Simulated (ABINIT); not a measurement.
Ni3Pt:

```xyz
4
Lattice="3.6246 0.0000 0.0000 0.0000 3.6246 0.0000 0.0000 0.0000 3.6246" Properties=species:S:1:pos:R:3 pbc="T T T"
Pt    0.0000    0.0000    0.0000
Ni    1.8123    1.8123    0.0000
Ni    0.0000    1.8123    1.8123
Ni    1.8123    0.0000    1.8123
```

The cell comes from a database or a generator and needn't be the stable form of this composition.

Base run:

| Property | Result |
| --- | --- |
| Program | ABINIT 10.8.3 (patched build) |
| Functional | LDA |
| Potentials or basis | PseudoDojo NC SR LDA v0.4.1 standard |
| Cutoff | 1252 eV |
| k mesh | 5 × 5 × 5 |
| Occupations | fermi-dirac, width 0.05 eV |
| Spin | collinear spin, ferromagnetic start |
| Starting moments | [0.0, 1.0, 1.0, 1.0] μB |

Its results: pressure -11.9 GPa; net moment 2.50 μB per cell; site moments Pt +0.33; Ni +0.74 μB.

**Question.** The run is repeated on the same cell with these changes: k mesh from 5 × 5 × 5 to 10 × 10 × 10, shifted; occupations from fermi-dirac, width 0.05 eV to gaussian, width 0.1 eV. What comes out?

**Answer.** Pressure -12.4 GPa; net moment 2.33 μB per cell; site moments Pt +0.32; Ni +0.69 μB.

Caveats: small starting moments can end in a higher magnetic state in this program.

Cost: of two timed runs behind this (inputs of 4 atoms), the shorter took 42 s of wall time and the longer 6 min, on 4 MPI ranks of AMD EPYC 9R45 (Zen 5). Of these: LDA single point, 42 s. The hosts were shared with other jobs, which can slow a run.
